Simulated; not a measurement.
A relaxation computed with an electronic-structure code, from input to last step.

```yaml
crystal:
  lattice:
    - [5.3470102333, 0.0, 0.0]
    - [0.0, 6.462851924, 0.0]
    - [0.0, 0.0, 4.0690252611]
  atoms:
    - { symbol: Te, position: [0.2228059053, 0.3658165559, 0.0] }
    - { symbol: Te, position: [0.7771940947, 0.6341834441, 0.0] }
    - { symbol: Te, position: [0.7228059053, 0.1341834441, 0.5] }
    - { symbol: Te, position: [0.2771940947, 0.8658165559, 0.5] }
    - { symbol: Ru, position: [0.0, 0.0, 0.0] }
    - { symbol: Ru, position: [0.5, 0.5, 0.5] }
basis:
  ecutwfc: 420
kpoints:
  mp_grid: { grid: [8, 6, 10] }
hamiltonian:
  xc: lda
scf:
  occupations: { method: gaussian, width: 0.02 }
output:
  forces: true
  stress: true
  eigenvalues: true
relax:
  adjacent_minimum: "off"
  f_tol: 0.01
  max_steps: 30
  cell: { stress_tol: 0.1, fix: [volume] }
```

```bash
dft run input.yaml --threads 1 --pin off --max-ram 2560MiB --backend cpu --events-out ev --progress --plain --runs-dir out
```

Computed with DFT LDA, scalar-relativistic, plane waves, PAW.

The volume is held at 1.06 times that of the relaxed cell.

Of 4 frames 3 are shown, positions in Å and forces in eV/Å; the SCF threshold varies from step to step. Steps run on the plane waves of an earlier cell, with a Pulay correction in the pressure. The basis is chosen afresh for the last frame, the zero of the energies, and at times for earlier ones too; energy and pressure step there, also at an unchanged geometry. The mark taken_back stands on steps that the optimiser undid.

```xyz
6
Lattice="5.3470 0.0000 0.0000 0.0000 6.4629 0.0000 0.0000 0.0000 4.0690" Properties=species:S:1:pos:R:3:forces:R:3 pbc="T T T" step=1 free_energy_over_end_meV_per_atom=0.14 pressure_GPa=-6.57
Te    1.1913    2.3642    0.0000    0.0559    0.0116    0.0000
Te    4.1557    4.0986    0.0000   -0.0559   -0.0116    0.0000
Te    3.8649    0.8672    2.0345    0.0559   -0.0116    0.0000
Te    1.4822    5.5956    2.0345   -0.0559    0.0116    0.0000
Ru    0.0000    0.0000    0.0000    0.0000    0.0000    0.0000
Ru    2.6735    3.2314    2.0345    0.0000    0.0000    0.0000
6
Lattice="5.3756 0.0000 0.0000 0.0000 6.4273 0.0000 0.0000 0.0000 4.0698" Properties=species:S:1:pos:R:3:forces:R:3 pbc="T T T" step=2 free_energy_over_end_meV_per_atom=1.02 pressure_GPa=-6.33 taken_back
Te    1.2171    2.3539    0.0000   -0.1451   -0.0223    0.0000
Te    4.1585    4.0734    0.0000    0.1451    0.0223    0.0000
Te    3.9048    0.8597    2.0349   -0.1451    0.0223    0.0000
Te    1.4707    5.5676    2.0349    0.1451   -0.0223    0.0000
Ru    0.0000    0.0000    0.0000    0.0000    0.0000    0.0000
Ru    2.6878    3.2137    2.0349    0.0000    0.0000    0.0000
6
Lattice="5.3561 0.0000 0.0000 0.0000 6.4556 0.0000 0.0000 0.0000 4.0667" Properties=species:S:1:pos:R:3:forces:R:3 pbc="T T T" step=4 free_energy_over_end_meV_per_atom=0.00 pressure_GPa=-6.51
Te    1.1983    2.3620    0.0000   -0.0002    0.0058    0.0000
Te    4.1578    4.0936    0.0000    0.0002   -0.0058    0.0000
Te    3.8763    0.8658    2.0333   -0.0002   -0.0058    0.0000
Te    1.4798    5.5897    2.0333    0.0002    0.0058    0.0000
Ru    0.0000    0.0000    0.0000    0.0000    0.0000    0.0000
Ru    2.6781    3.2278    2.0333    0.0000    0.0000    0.0000
```

Time: 3.4 min on 1 thread of Arm Neoverse V2 (shared host), peak memory 0.85 GiB.